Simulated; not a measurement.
**ScF3: quadrupole couplings from first principles**

```yaml
crystal:
  lattice:
    - [2.85684, 1.64940, 2.33115]
    - [-2.85684, 1.64940, 2.33115]
    - [0.00000, -3.29879, 2.33115]
  atoms:
    - { symbol: Sc, position: [0.00000, 0.00000, 0.00000] }
    - { symbol: F, position: [0.50000, 0.00193, 0.99807] }
    - { symbol: F, position: [0.00193, 0.99807, 0.50000] }
    - { symbol: F, position: [0.99807, 0.50000, 0.00193] }
```

Atom numbers follow the list: Sc1, F2, F3, F4.

The cell is the one relaxed in the Materials Project (mp-10694), not relaxed further here; entries there can be hypothetical.

Methods: DFT, r2SCAN, all-electron PAW with datasets made for the crystal, scalar-relativistic; DFT, r2SCAN, PAW with the program's default frozen-core files, scalar-relativistic.

For the crystal-made all-electron datasets (AE datasets): a Γ-centred 8×8×8 k mesh, Fermi–Dirac smearing of 0.01 eV, cutoff 400 eV (chosen by the program for this cell), no spin polarisation. PAW takes a cutoff of 500 eV at this cell (files made with PBE, cores remade for this functional). The runs share mesh, smearing and spin set-up.

Vzz is the principal value of largest size of the traceless field-gradient tensor, in 10²¹ V/m², and η = (Vxx − Vyy)/Vzz with |Vzz| ≥ |Vyy| ≥ |Vxx|.

(1) Give the field gradient at each independent site.

Results:

(1) 
| site | site symmetry | Vzz (η), AE datasets | Vzz (η), PAW |
| --- | --- | --- | --- |
| Sc1 | 32 | 0.01 (η = 0.00) | 0.01 (η = 0.00) |
| F2 | .2 | 5.92 (η = 0.00) | 5.95 (η = 0.00) |

Time and hardware: of two timed runs behind this (inputs of 4 atoms), the shorter took 25 s of wall time and the longer 28 s, on one thread (processor not recorded). The program was a development build.
